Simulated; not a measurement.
# Exact exchange in SrC2: computed gaps and pressures at one geometry

```
Sr C
1.0
     3.51753   -2.21138   -0.03277
     3.51753    2.21138   -0.03277
    -2.33957    0.00000    7.44722
Sr C
2 4
Direct
  0.82118 0.17882 0.25000
  0.17882 0.82118 0.75000
  0.12731 0.42207 0.05858
  0.57793 0.87269 0.44142
  0.87269 0.57793 0.94142
  0.42207 0.12731 0.55858
```

All runs: unnamed code, plane waves and PAW, scalar-relativistic (no spin–orbit coupling), 4×4×2 k-mesh, Gaussian smearing of 0.05 eV, no spin polarisation. Semilocal reference PBE: gap 2.25 eV, pressure 0.7 GPa. The hybrids carry no U.

(1) Order these functionals by the gap that they give, smallest first.
A. HSE06-type hybrid with a screening parameter of 0.15 Å⁻¹
B. PBE0-type hybrid with an exact-exchange fraction taken as 1/ε∞
C. Hartree-Fock
D. PBE0-type hybrid with an exact-exchange fraction of 0.1
E. PBE0-type hybrid with an exact-exchange fraction of 0.2

(2) What are the full results?

Results:

(1) D (3.06 eV), A (3.72 eV), E (3.87 eV), B (4.53 eV), C (9.70 eV).

(2) 
```tsv
functional	gap	pressure (GPa)	stress xx / yy / zz (GPa)	cutoff (eV)	core-seconds
PBE0-type hybrid with an exact-exchange fraction of 0.1	3.06 eV	0.1	0.5 / -0.2 / -0.2	420	54
HSE06-type hybrid with a screening parameter of 0.15 Å⁻¹	3.72 eV	-0.8	0.3 / -1.3 / -1.3	420	56
PBE0-type hybrid with an exact-exchange fraction of 0.2	3.87 eV	-0.5	0.4 / -1.0 / -1.0	420	55
PBE0-type hybrid with an exact-exchange fraction taken as 1/ε∞	4.53 eV	-1.0	0.3 / -1.6 / -1.6	420	130
Hartree-Fock	9.70 eV	1.8	5.5 / 0.0 / -0.1	420	85
```

In the PBE0 form the gap grows almost linearly with the exact-exchange fraction, by 0.81 eV for each tenth. The dielectric-dependent PBE0 form takes the fraction 0.281 = 1/ε∞, that is ε∞ = 3.6. On shared hosts the hybrid runs at the reference's cutoff took roughly 15 to 37 times the core time of the semilocal one on the same mesh, with some more bands.

Caveats: at least one run has a pressure over 8 GPa or diagonal stresses over 5 GPa apart; core times come from shared hosts and scatter; functionals with much or all of the long-range exchange (Hartree–Fock, LC-wPBE, CAM-B3LYP) overshoot the gaps of most solids, bar the widest; gaps are read on a coarse mesh; in at least one run the atoms feel forces of over 1 eV/Å; stress loosely converged.

Hardware used for the timed runs behind this: 4 threads of Arm Neoverse V1. The machines were shared, and the program was a development build.
